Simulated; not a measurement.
## WO₃ as a strained film

Theory: DFT PBE+U, scalar-relativistic, plane waves, PAW. Settings: 420 eV cutoff, 8×8×8 k-mesh, Gaussian smearing of 0.02 eV, no spin polarisation, U_eff W 6.2 eV on d shells.

Starting point, cell and atoms relaxed:

```
CELL_PARAMETERS angstrom
3.82720 0.00000 0.00000
0.00000 3.82720 0.00000
0.00000 0.00000 3.82720
ATOMIC_POSITIONS crystal
W 0.00000 0.00000 0.00000
O 0.00000 0.00000 0.50000
O 0.00000 0.50000 0.00000
O 0.50000 0.00000 0.00000
```

The a-b plane is strained alike in both directions, as on a substrate, while c and the atoms relax within the symmetry that the strain leaves. Stress is positive in compression; energies are free energies at the smearing used, per atom.

Spin–orbit coupling is left out, which can shift energies with elements as heavy as these.

```tsv
strain (%)	c (Å)	σ in plane (GPa)	ΔE (meV/atom)
-6.0	3.8648	56.69	254.52
-4.0	3.8514	33.36	105.20
-2.0	3.8389	14.74	24.50
+0.0	3.8272	0.00	0.00
+2.0	3.8166	-11.56	21.30
+4.0	3.8069	-20.50	79.56
+6.0	3.7983	-27.30	167.41
```

Problem. Get the biaxial modulus twice, from the stresses and from the energies of the innermost pair.

Solution. From stress: M = −Δσ/Δε = (14.74 − (-11.56)) / 0.040 = 657 GPa. Two in-plane directions each store σε/2, so the energy density is Mε²: M = (mean ΔE)/(V ε²) = 22.90 meV / (14.015 Å³ × 0.020²) × 0.16022 GPa Å³/meV = 655 GPa. The two agree.

Problem. How well does Mε², with M from the stresses, predict the outermost points?

Solution. 207.0 meV predicted against 254.5 computed at -6.0 %; 207.0 meV predicted against 167.4 computed at +6.0 %. Compression costs more than stretching, the usual sign of bonds that stiffen as they shorten.

Problem. How does c respond, and up to what thickness can a film with 1 % or 2 % misfit stay coherent on a thick substrate?

Solution. c answers with ε_c = −0.15 ε. In an isotropic solid that ratio is 2ν/(1 − ν), so ν = r/(2 + r) = 0.07. A film of thickness h stores Mε²h per area, 65.7 mJ/m² per nm at 1 %. The Matthews–Blakeslee balance for pure edge misfit dislocations, h = b/(8πf(1 + ν)) × (ln(h/b) + 1), with b taken as the in-plane vector a = 3.83 Å, solved by iteration, gives 5.1 nm at f = 1 % and 1.8 nm at 2 %. This is an isotropic estimate in which the moduli cancel; the real Burgers vector, glide system, anisotropy and slow kinetics can shift it by a factor of a few, mostly upward.

This form isn't the usual stable structure of the compound.

Timing: 14 of the runs behind this (inputs of 4 atoms) took 4.6 to 45 s of wall time each (median 10 s), on one thread of Arm Neoverse V1 or Intel Xeon Platinum 8488C (Sapphire Rapids). For example: PBE+U single point, 4.6 s; PBE+U cell relaxation (6 runs), 30 to 45 s each. Launch command: `dft run input.yaml --threads 1 --pin off --max-ram 2560MiB --backend cpu --events-out ev --progress --plain --runs-dir out`. This isn't a like-for-like benchmark. The hosts were shared, and the program was a development build.
